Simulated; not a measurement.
**ScF3: the effect of Hubbard term**

ScF3:

```
Sc F
1.0
     4.01245    0.00000    0.00000
     0.00000    4.01245    0.00000
     0.00000    0.00000    4.01245
Sc F
1 3
Direct
  0.00000 0.00000 0.00000
  0.00000 0.00000 0.50000
  0.00000 0.50000 0.00000
  0.50000 0.00000 0.00000
```

Alike in all runs:

```yaml
Program: an electronic-structure code
Task: projected density of states
Functional: r2SCAN
Potentials_or_basis: built-in PAW
Cutoff: 500 eV
Density_cutoff: 2000 eV
k_mesh: 7 × 7 × 7
Occupations: fermi-dirac, width 0.05 eV
Spin: no spin polarisation
Hubbard_projectors: ortho-atomic (the default)
Double_counting: fll (the default)
```

One run gave: gap on the mesh 8.33 eV; pressure 8.0 GPa. Which Hubbard term did it use?
A. Sc d U = 8 eV
B. Sc d U = 5 eV
C. none
D. Sc d U = 4 eV
E. Sc d U = 6 eV

A.

| Hubbard term | gap on the mesh (eV) | pressure (GPa) |
| --- | --- | --- |
| none | 7.09 | 1.4 |
| Sc d U = 1 eV | 7.33 | 2.1 |
| Sc d U = 2 eV | 7.59 | 2.9 |
| Sc d U = 3 eV | 7.85 | 3.7 |
| Sc d U = 4 eV | 8.13 | 4.5 |
| Sc d U = 5 eV | 8.42 | 5.4 |
| Sc d U = 6 eV | 8.40 | 6.2 |
| Sc d U = 8 eV | 8.33 | 8.0 |

Caveats: odd divisions of the mesh miss points on the zone boundary, where band edges often lie, so the gap on the mesh can be too wide; the PAW data sets come from PBE, with cores solved anew for the run's functional, which leaves a small shift of forces and pressure; the density of states is complete only up to the lowest level of the last band computed.

A k mesh can miss the band edges.

A gap of «none» marks a metal or a gap under the smearing width.

Not every run made on this cell is shown here.

Time and hardware: 8 timed runs behind this (inputs of 4 atoms) needed 5.3 to 6.5 s of wall time each (median 6.2 s), on 2 threads of Arm Neoverse V1. Launch command: `dft run input.yaml --threads 2 --pin off --max-ram 5632MiB --backend cpu --events-out ev --progress --plain --runs-dir out`. The hosts were shared, and the program was a development build.
